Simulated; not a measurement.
# Ti4AlN3: a single-point run

The task is a single point on Ti4AlN3 that gives the gradients at the nuclei.

Computed with an electronic-structure code (DFT, PBE, plane-wave PAW, default files, scalar-relativistic, frozen cores, unless a step's input says otherwise).

### Step 1. The starting structure

The structure is hexagonal, space group P6_3/mmc (No. 194). The conventional cell has a = 2.991 Å, b = 2.991 Å, c = 23.396 Å, α = 90.00°, β = 90.00°, γ = 120.00°. Ti (site symmetry 3m) has 3 N at 2.08 Å as nearest neighbours. Ti (site symmetry 3m) has 6 N at 2.10 to 2.14 Å as nearest neighbours. Al (site symmetry -6m2) is surrounded by 6 Ti at 2.82 Å and 6 Al at 2.99 Å. Around N (site symmetry -3m) lie 6 Ti at 2.14 Å. N (site symmetry 3m) has 6 Ti at 2.08 to 2.10 Å as nearest neighbours.

As a file:

```cif
data_structure
_symmetry_space_group_name_H-M 'P6_3/mmc'
_symmetry_Int_Tables_number 194
_cell_length_a 2.9910
_cell_length_b 2.9910
_cell_length_c 23.3960
_cell_angle_alpha 90.000
_cell_angle_beta 90.000
_cell_angle_gamma 120.000
_cell_volume 181.26
loop_
_atom_site_label
_atom_site_type_symbol
_atom_site_symmetry_multiplicity
_atom_site_Wyckoff_symbol
_atom_site_fract_x
_atom_site_fract_y
_atom_site_fract_z
_atom_site_occupancy
Ti1 Ti 4 e 0.00000 0.00000 0.15470 1
Ti2 Ti 4 f 0.33333 0.66667 0.05420 1
Al1 Al 2 c 0.33333 0.66667 0.25000 1
N1 N 2 a 0.00000 0.00000 0.00000 1
N2 N 4 f 0.66667 0.33333 0.10496 1
```

### Step 2. The calculation

The input, input.yaml:

```yaml
crystal:
  lattice:
    - [2.9909991415, 0.0, 0.0]
    - [-1.4954995707, 2.5902812392, 0.0]
    - [0.0, 0.0, 23.396]
  atoms:
    - { symbol: Ti, position: [0.0, 0.0, 0.1547] }
    - { symbol: Ti, position: [0.0, 0.0, 0.6547] }
    - { symbol: Ti, position: [0.0, 0.0, 0.3453] }
    - { symbol: Ti, position: [0.0, 0.0, 0.8453] }
    - { symbol: Ti, position: [0.3333333333, 0.6666666667, 0.0542] }
    - { symbol: Ti, position: [0.6666666667, 0.3333333333, 0.5542] }
    - { symbol: Ti, position: [0.3333333333, 0.6666666667, 0.4458] }
    - { symbol: Ti, position: [0.6666666667, 0.3333333333, 0.9458] }
    - { symbol: Al, position: [0.3333333333, 0.6666666667, 0.25] }
    - { symbol: Al, position: [0.6666666667, 0.3333333333, 0.75] }
    - { symbol: "N", position: [0.0, 0.0, 0.0] }
    - { symbol: "N", position: [0.0, 0.0, 0.5] }
    - { symbol: "N", position: [0.6666666667, 0.3333333333, 0.10496] }
    - { symbol: "N", position: [0.3333333333, 0.6666666667, 0.60496] }
    - { symbol: "N", position: [0.6666666667, 0.3333333333, 0.39504] }
    - { symbol: "N", position: [0.3333333333, 0.6666666667, 0.89504] }
kpoints:
  mp_grid: { grid: [14, 14, 2] }
scf:
  occupations: { method: fixed }
  max_iter: 75
hamiltonian:
  xc: pbe
  pseudopotentials: { kind: paw, frozen_core: stored }
output:
  forces: true
  stress: true
  populations: true
  efg: { quadrupole_moments_barn: { Ti: 0.247, Al: 0.1466, "N": 0.02044 } }
```

The run is started by

```sh
$ dft run input.yaml --threads 4 --pin off --max-ram 8192MiB --backend cpu --events-out ev --progress --plain --runs-dir out
```

The program printed:

```text
Warning: RAYON_NUM_THREADS=4 ignored (pool sized by the plan → 4); use --threads N
Engine: dft, x86_64-unknown-linux-gnu
Pseudopotentials: kind: paw
Pseudopotential: Ti, paw, valence charge 12, recommended cutoff 420 eV (normal), Ti.paw
Pseudopotential: Al, paw, valence charge 3, recommended cutoff 420 eV (normal), Al.paw
Pseudopotential: N, paw, valence charge 5, recommended cutoff 420 eV (normal), N.paw
Functional definition: PBE
  parameter kappa = 0.804
  parameter beta = 0.06672455060314922
  exchange = pbe_x(kappa = kappa, mu = beta*pi^2/3)
  correlation = pbe_c(beta = beta)
Crystal: 16 atoms, lattice volume = 181.261 Å³
Basis set: ecut = 420 eV, 3427 PW (Γ), exchange–correlation on 40×40×320 points (8 copies of the dense FFT grid, shifted against one another)
Bands: 82, of which v1, the nominal top of the filled ones, is band 66 counted from 1 (65 counted from 0)
Symmetry: 24 space group operations
Space group: P63/mmc (ITA 194), of the structure as read, at distance tolerance 5.7e-5 Å
k-points: 48 of 392
Non-local potential: Ti, projectors of the file, l = 0: 3, l = 1: 2, l = 2: 3, l = 3: 1
Non-local potential: Al, projectors of the file, l = 0: 2, l = 1: 2, l = 2: 1
Non-local potential: N, projectors of the file, l = 0: 2, l = 1: 2, l = 2: 1
PAW form: soft (Blöchl's): semilocal exchange-correlation on the pseudo side does not see the compensation charge
PAW one-centre angular grid: Ti, 590 points (default); XC on 64 Gauss nodes
PAW one-centre angular grid: Al, 110 points (default); XC on 64 Gauss nodes
PAW one-centre angular grid: N, 110 points (default); XC on 64 Gauss nodes
Initial density: superposition of atomic densities (neutral atoms: chi_scale 0, normalization atom), corrected by the library's trained network
Initial wavefunctions: pseudopotential atomic-orbital guess
Functional: x = pbe(κ = 0.804, μ = 0.2195149727645171), c = pbe(β = 0.06672455060314922)
SCF iter   1: F=—  HF=-23399.858607 eV  |F-HF|=—  |Δ(HF+E_count)|=         —  Δρ=2.36e-3  dr2=2.79e-2  ethr=1.77e-3  ⟨swp⟩=3.9  Hψ=13145  notcnv=0  defer=569
preconditioner: auto → Resta (q_TF=auto, 2.588 Å⁻¹)  ε∞=10.0  [insulator: Δε(μ)=0.002 eV  Ē_g=7.578 eV  n_scr=60 (ndim 8)  ℏωp=22.7 eV  f_vac=0.000  ε∞_Penn≈10.0]
SCF iter   2: F=—  HF=-23399.860649 eV  |F-HF|=—  |Δ(HF+E_count)|=   2.04e-3  Δρ=2.64e-3  dr2=4.98e-2  ethr=2.11e-5  ⟨swp⟩=2.3  Hψ=4920  notcnv=0  defer=669
SCF iter   3: F=—  HF=-23399.858707 eV  |F-HF|=—  |Δ(HF+E_count)|=   1.94e-3  Δρ=9.19e-4  dr2=1.36e-3  ethr=2.11e-5  ⟨swp⟩=2.0  Hψ=4066  notcnv=0  defer=664
SCF iter   4: F=—  HF=-23399.859027 eV  |F-HF|=—  |Δ(HF+E_count)|=   3.19e-4  Δρ=2.75e-4  dr2=1.95e-4  ethr=1.03e-6  ⟨swp⟩=2.0  Hψ=4800  notcnv=0  defer=663
SCF iter   5: F=—  HF=-23399.859021 eV  |F-HF|=—  |Δ(HF+E_count)|=   5.74e-6  Δρ=9.08e-5  dr2=5.62e-5  ethr=1.47e-7  ⟨swp⟩=2.0  Hψ=4809  notcnv=0  defer=486
SCF iter   6: F=—  HF=-23399.859012 eV  |F-HF|=—  |Δ(HF+E_count)|=   8.55e-6  Δρ=4.44e-5  dr2=3.76e-6  ethr=4.26e-8  ⟨swp⟩=2.0  Hψ=4278  notcnv=0  defer=475
SCF iter   7: F=—  HF=-23399.859012 eV  |F-HF|=—  |Δ(HF+E_count)|=   4.76e-7  Δρ=1.74e-5  dr2=2.34e-6  ethr=2.85e-9  ⟨swp⟩=2.0  Hψ=5085  notcnv=0  defer=475
SCF iter   8: F=—  HF=-23399.859012 eV  |F-HF|=—  |Δ(HF+E_count)|=   7.57e-8  Δρ=6.60e-6  dr2=2.24e-7  ethr=1.77e-9  ⟨swp⟩=1.7  Hψ=3834  notcnv=0  defer=475
SCF iter   9: F=-23399.859012 eV  HF=-23399.859012 eV  |F-HF|=2.91e-10  |Δ(HF+E_count)|=   1.63e-8  Δρ=1.65e-6  dr2=3.26e-9  ethr=7.58e-11  ⟨swp⟩=12.0  Hψ=17113  notcnv=0
SCF 1 converged in 9 iterations: F = -23399.859012 eV  dr2 = 3.26e-9
SCF converged after 9 iterations
Free energy (F): -23399.859012 eV
Harris-Foulkes:  -23399.859012 eV  (|F-HF|=2.91e-10)
Internal energy: -23399.859012 eV  (E = F + TS)
E sigma→0 (E₀):  -23399.859012 eV
Fermi energy:    14.719071 eV
--- Per-component energies (eV) ---
  E_band       = -1016.658544
  E_kinetic    = 3031.767311
  E_local      = -13014.608587  (includes V_loc(G=0)·N_el)
  E_nonlocal   = 344.648740
  E_hartree    = 5808.058685
  E_xc         = -1234.522068
  E_vxc        = -1512.329806  (∫ρ·V_xc dr)
  E_paw        = -10075.015499  (= ΣΔE_a)
  E_vpaw       = -1482.255121  (= ΣTr[D̂ρ^β])
  E_aug_tail   = 0.001387  (compensation charges beyond the density's cutoff)
  E_ewald      = -8260.188980
  E_smearing   = -0.000000  (= −TS)
  E_closure    = 0.000000  (closes the sum)
  Σ components = -23399.859012   (vs F -23399.859012, Δ=0.00e0)
--- Forces (eV/Å), atoms counted from 1 ---
  atom   1  Ti    -0.00000000     0.00000000    -0.18358289
  atom   2  Ti    -0.00000000     0.00000000    -0.18358289
  atom   3  Ti    -0.00000000     0.00000000     0.18358289
  atom   4  Ti     0.00000000    -0.00000000     0.18358289
  atom   5  Ti     0.00000000    -0.00000000    -0.20534146
  atom   6  Ti    -0.00000000     0.00000000    -0.20534146
  atom   7  Ti     0.00000000    -0.00000000     0.20534146
  atom   8  Ti    -0.00000000     0.00000000     0.20534146
  atom   9  Al     0.00000000    -0.00000000     0.00000000
  atom  10  Al    -0.00000000     0.00000000     0.00000000
  atom  11  N      0.00000000    -0.00000000     0.00000000
  atom  12  N      0.00000000    -0.00000000     0.00000000
  atom  13  N      0.00000000    -0.00000000     0.31107074
  atom  14  N     -0.00000000     0.00000000     0.31107074
  atom  15  N      0.00000000    -0.00000000    -0.31107074
  atom  16  N     -0.00000000     0.00000000    -0.31107074
  max |Σ_I F_I| component: 1.67e-16 eV/Å
--- Stress (GPa, compression-positive) ---
        0.336532       0.000000       0.000000
        0.000000       0.336532       0.000000
        0.000000       0.000000       1.322125
  P = ⅓ Tr σ = 0.6651 GPa (6.651 kbar)
--- PAW observables at the nuclei: V_zz in 10²¹ V/m², potentials from the cell's mean, atoms counted from 1 ---
  atom   1  Ti V_zz =    +1.402736   η = 0.0000   by run symmetry: allowed   C_q = +8.3777 MHz
            electrostatic potential = -2532.654511 V   contact ρ = none
  atom   2  Ti V_zz =    +1.402736   η = 0.0000   by run symmetry: allowed   C_q = +8.3777 MHz
            electrostatic potential = -2532.654511 V   contact ρ = none
  atom   3  Ti V_zz =    +1.402736   η = 0.0000   by run symmetry: allowed   C_q = +8.3777 MHz
            electrostatic potential = -2532.654511 V   contact ρ = none
  atom   4  Ti V_zz =    +1.402736   η = 0.0000   by run symmetry: allowed   C_q = +8.3777 MHz
            electrostatic potential = -2532.654511 V   contact ρ = none
  atom   5  Ti V_zz =    -0.490451   η = 0.0000   by run symmetry: allowed   C_q = -2.9292 MHz
            electrostatic potential = -2531.997400 V   contact ρ = none
  atom   6  Ti V_zz =    -0.490451   η = 0.0000   by run symmetry: allowed   C_q = -2.9292 MHz
            electrostatic potential = -2531.997400 V   contact ρ = none
  atom   7  Ti V_zz =    -0.490451   η = 0.0000   by run symmetry: allowed   C_q = -2.9292 MHz
            electrostatic potential = -2531.997400 V   contact ρ = none
  atom   8  Ti V_zz =    -0.490451   η = 0.0000   by run symmetry: allowed   C_q = -2.9292 MHz
            electrostatic potential = -2531.997400 V   contact ρ = none
  atom   9  Al V_zz =    -3.978410   η = 0.0000   by run symmetry: allowed   C_q = -14.1026 MHz
            electrostatic potential = -1235.937756 V   contact ρ = none
  atom  10  Al V_zz =    -3.978410   η = 0.0000   by run symmetry: allowed   C_q = -14.1026 MHz
            electrostatic potential = -1235.937756 V   contact ρ = none
  atom  11  N  V_zz =    -0.330995   η = 0.0000   by run symmetry: allowed   C_q = -0.1636 MHz
            electrostatic potential = -519.931852 V   contact ρ = none
  atom  12  N  V_zz =    -0.330995   η = 0.0000   by run symmetry: allowed   C_q = -0.1636 MHz
            electrostatic potential = -519.931852 V   contact ρ = none
  atom  13  N  V_zz =    +0.113159   η = 0.0000   by run symmetry: allowed   C_q = +0.0559 MHz
            electrostatic potential = -519.719048 V   contact ρ = none
  atom  14  N  V_zz =    +0.113159   η = 0.0000   by run symmetry: allowed   C_q = +0.0559 MHz
            electrostatic potential = -519.719048 V   contact ρ = none
  atom  15  N  V_zz =    +0.113159   η = 0.0000   by run symmetry: allowed   C_q = +0.0559 MHz
            electrostatic potential = -519.719048 V   contact ρ = none
  atom  16  N  V_zz =    +0.113159   η = 0.0000   by run symmetry: allowed   C_q = +0.0559 MHz
            electrostatic potential = -519.719048 V   contact ρ = none
--- Band table (eV; the first three rows and the last of 48) ---
  k-point 0: bands = ["-43.1194", "-43.1194", "-43.0825", "-43.0825", "-42.3351", "-42.3350", "-42.3350", "-42.3349", "-19.6247", "-19.6246", "-19.3730", "-19.3727", "-19.1793", "-19.1793", "-19.1793", "-19.1793", "-19.1593", "-19.1593", "-19.1593", "-19.1593", "-18.6573", "-18.6541", "-18.6373", "-18.6343", "-18.3956", "-18.3956", "-18.3955", "-18.3955", "-18.3955", "-18.3955", "-18.3955", "-18.3955", "-2.1174", "-2.1153", "-1.4060", "-1.4009", "-0.3832", "-0.3794", "6.1789", "6.2919", "7.0448", "7.3987", "8.2749", "8.7326", "9.4856", "9.4856", "9.4859", "9.4859", "10.1182", "10.1182", "10.1189", "10.1189", "10.4571", "11.0204", "11.7790", "11.7790", "11.7802", "11.7802", "12.0443", "12.5733", "14.0851", "14.3116", "14.3869", "14.3869", "14.3900", "14.3900", "15.0439", "15.0770", "15.0770", "15.0875", "15.0875", "15.1183", "15.5465", "15.5465", "15.5553", "15.5553", "16.0813", "16.1571", "16.2681", "16.2681", "16.3088", "16.3088"]
  k-point 1: bands = ["-43.1194", "-43.1194", "-43.0825", "-43.0825", "-42.3351", "-42.3351", "-42.3349", "-42.3349", "-19.6246", "-19.6246", "-19.3729", "-19.3729", "-19.1793", "-19.1793", "-19.1793", "-19.1793", "-19.1593", "-19.1593", "-19.1593", "-19.1593", "-18.6558", "-18.6558", "-18.6356", "-18.6356", "-18.3956", "-18.3956", "-18.3956", "-18.3956", "-18.3955", "-18.3955", "-18.3955", "-18.3955", "-2.1164", "-2.1164", "-1.4035", "-1.4035", "-0.3813", "-0.3813", "6.2292", "6.2292", "7.2078", "7.2078", "8.5126", "8.5126", "9.4857", "9.4857", "9.4857", "9.4857", "10.1185", "10.1185", "10.1185", "10.1185", "10.7177", "10.7177", "11.7795", "11.7795", "11.7795", "11.7795", "12.3328", "12.3328", "14.2041", "14.2041", "14.3885", "14.3885", "14.3885", "14.3885", "15.0822", "15.0822", "15.0822", "15.0822", "15.0832", "15.0832", "15.5509", "15.5509", "15.5509", "15.5509", "16.1177", "16.1177", "16.2874", "16.2874", "16.2874", "16.2874"]
  k-point 2: bands = ["-43.1157", "-43.1157", "-43.0796", "-43.0796", "-42.3320", "-42.3319", "-42.3319", "-42.3318", "-19.6153", "-19.6152", "-19.3729", "-19.3726", "-19.2019", "-19.2019", "-19.1864", "-19.1864", "-19.1855", "-19.1855", "-19.1631", "-19.1631", "-18.6526", "-18.6496", "-18.6348", "-18.6319", "-18.4183", "-18.4182", "-18.4180", "-18.4180", "-18.4005", "-18.4005", "-18.4005", "-18.4004", "-2.0401", "-2.0381", "-1.3639", "-1.3592", "-0.3919", "-0.3885", "6.2885", "6.3864", "7.1499", "7.4723", "8.2943", "8.7349", "9.4892", "9.4946", "9.5149", "9.5151", "9.7405", "9.9046", "10.1185", "10.1192", "10.7420", "11.0828", "11.3615", "11.4644", "11.6758", "11.6767", "12.1735", "12.4928", "14.0993", "14.1925", "14.2152", "14.4353", "14.4872", "14.4908", "14.8473", "14.9161", "15.0215", "15.1170", "15.1302", "15.1446", "15.6121", "15.6236", "15.7208", "15.7627", "16.0733", "16.1537", "16.2144", "16.2377", "16.2728", "16.2747"]
  k-point 47: bands = ["-43.0262", "-43.0262", "-43.0233", "-43.0233", "-42.2648", "-42.2648", "-42.2647", "-42.2647", "-19.5935", "-19.5935", "-19.5543", "-19.5543", "-19.5127", "-19.5127", "-19.4484", "-19.4484", "-19.3305", "-19.3305", "-19.3077", "-19.3077", "-18.7426", "-18.7426", "-18.7397", "-18.7397", "-18.6546", "-18.6546", "-18.6523", "-18.6523", "-18.5822", "-18.5822", "-18.5798", "-18.5798", "-0.5551", "-0.5551", "-0.5399", "-0.5399", "-0.2369", "-0.2369", "8.0041", "8.0041", "8.3075", "8.3075", "8.6350", "8.6350", "8.7169", "8.7169", "9.2211", "9.2211", "9.2830", "9.2830", "9.6325", "9.6325", "9.6857", "9.6857", "9.8402", "9.8402", "11.8727", "11.8727", "12.3946", "12.3946", "13.2371", "13.2371", "13.3547", "13.3547", "14.2172", "14.2172", "15.1693", "15.1693", "15.6301", "15.6301", "15.8156", "15.8156", "16.1019", "16.1019", "16.2484", "16.2484", "16.3251", "16.3251", "16.6830", "16.6830", "16.7549", "16.7549"]
--- Löwdin populations: 16 sites ---
  site symbol       q [e]
     0     Ti     11.3468
     1     Ti     11.3468
     2     Ti     11.3468
     3     Ti     11.3468
     4     Ti     11.1671
     5     Ti     11.1671
     6     Ti     11.1671
     7     Ti     11.1671
     8     Al      3.4137
     9     Al      3.4137
    10      N      5.7978
    11      N      5.7978
    12      N      5.7171
    13      N      5.7171
    14      N      5.7171
    15      N      5.7171
  spilling = 0.004947 (of n_electrons = 132.000000)
```

Run time: 4.6 s. Hardware: 4 threads of AMD EPYC 9R45 (Zen 5), shared host; peak memory 1 GiB.

### Step 3. Checking the result

This run ends as converged, with warnings (band overlap at count, metallic iterate). Convergence says nothing about whether the input makes sense.

The suspect setting: scf.occupations.method is fixed; scf.occupations.width is missing. The risk: fixed occupations where they can't hold. The run converged, but that does not make its result sound.

Run again and compare: set scf.occupations.method to fermi_dirac and scf.occupations.width to 0.02.

### Step 4. Second run, to compare

Other changes include kpoints.mp_grid, scf.max_iter.

input.yaml, as its differences from that of step 2:

```diff
@@ -23,6 +23,5 @@
 kpoints:
-  mp_grid: { grid: [14, 14, 2] }
+  mp_grid: { grid: [13, 13, 2] }
 scf:
-  occupations: { method: fixed }
-  max_iter: 75
+  occupations: { method: fermi_dirac, width: 0.02 }
 hamiltonian:
```

The run is started by

```sh
$ dft run input.yaml --threads 4 --pin off --max-ram 8192MiB --backend cpu --events-out ev --progress --plain --runs-dir out
```

Excerpt of the output:

```text
[...]
Basis set: ecut = 420 eV, 3427 PW (Γ), exchange–correlation on 40×40×320 points (8 copies of the dense FFT grid, shifted against one another)
[...]
k-points: 42 of 338
[...]
SCF iter   1: F=—  HF=-23399.868119 eV  |F-HF|=—  |Δ(HF+E_count)|=         —  Δρ=2.30e-3  dr2=3.25e-2  ethr=1.77e-3  ⟨swp⟩=5.4  Hψ=13084  notcnv=0  defer=15
preconditioner: auto → Resta (q_TF=auto, 2.588 Å⁻¹)  ε∞=10.0  [insulator: Δε(μ)=0.058 eV  Ē_g=7.581 eV  σ=0.020 eV  W_gap=0.62  n_scr=60 (ndim 8)  ℏωp=22.7 eV  f_vac=0.000  D(μ)=1.41/eV (n_scr^D=8)  ε∞_Penn≈10.0]
SCF iter   2: F=—  HF=-23399.868217 eV  |F-HF|=—  |Δ(HF+E_count)|=   9.85e-5  Δρ=1.03e-3  dr2=1.53e-3  ethr=2.46e-5  ⟨swp⟩=2.0  Hψ=4327  notcnv=0  defer=223
[...]
SCF iter   6: F=—  HF=-23399.868743 eV  |F-HF|=—  |Δ(HF+E_count)|=   2.40e-8  Δρ=7.03e-6  dr2=1.32e-7  ethr=6.71e-10  ⟨swp⟩=2.0  Hψ=4259  notcnv=0  defer=223
SCF iter   7: F=-23399.868743 eV  HF=-23399.868743 eV  |F-HF|=1.03e-8  |Δ(HF+E_count)|=   1.70e-8  Δρ=1.60e-6  dr2=1.29e-8  ethr=7.58e-11  ⟨swp⟩=10.0  Hψ=12503  notcnv=0
[...]
SCF converged after 7 iterations
Free energy (F): -23399.868743 eV
[...]
E sigma→0 (E₀):  -23399.867771 eV
[...]
Fermi energy:    14.677832 eV
[...]
  P = ⅓ Tr σ = 0.6540 GPa (6.540 kbar)
[...]
```

It took 4 s on 4 threads of AMD EPYC 9R45 (Zen 5), shared host; peak memory 0.97 GiB.

The printed gradients, by site:

```tsv
site	atoms	first shell	V_zz (10²¹ V/m²)	η	C_Q (MHz)
Ti1	1, 2, 3, 4	3 N at 2.08 Å	1.44	0.00	8.61 (⁴⁹Ti)
Ti5	5, 6, 7, 8	6 N at 2.10–2.14 Å	-0.45	0.00	-2.71 (⁴⁹Ti)
Al	9, 10	6 Ti at 2.82 Å	-3.97	0.00	-14.1 (²⁷Al)
N11	11, 12	6 Ti at 2.14 Å	-0.35	0.00	-0.172 (¹⁴N)
N13	13, 14, 15, 16	6 Ti at 2.08–2.10 Å	0.12	0.00	0.059 (¹⁴N)
```

Conventions: |V_zz| ≥ |V_yy| ≥ |V_xx|, η = (V_xx − V_yy)/V_zz, C_Q = eQV_zz/h. Nuclear quadrupole moments: year-2017 set (Pyykkö).

| run | ending | energy change | pressure (GPa) | gap (eV) | force (eV/Å) | cycles | time |
| --- | --- | --- | --- | --- | --- | --- | --- |
| first try | converged | +0.5 meV/atom (σ→0) | 0.7 | 0.00 | 0.31 | 9 | 4.6 s |
| second try | converged | 0 | 0.7 | 0.00 | 0.31 | 7 | 4 s |

### Step 5. Outcome

```
                           quantity                                    value
                          first try                  converged, 9 SCF cycles
                 fault in the input  fixed occupations where they can't hold
                         second try                  converged, 7 SCF cycles
energy (zero set by the potentials)                           -23399.8687 eV
                           pressure                                 0.65 GPa
                    gap on the mesh                none (metal on this mesh)
                      largest force                               0.313 eV/Å
               largest V_zz in size                   3.97 × 10²¹ V/m² at Al
```

**Reading.** Both runs converge, but the first lies +0.5 meV/atom from the second. Only the second answers the question as it was meant. The largest force in the second run is 0.313 eV/Å, so the atoms are not at their relaxed places.
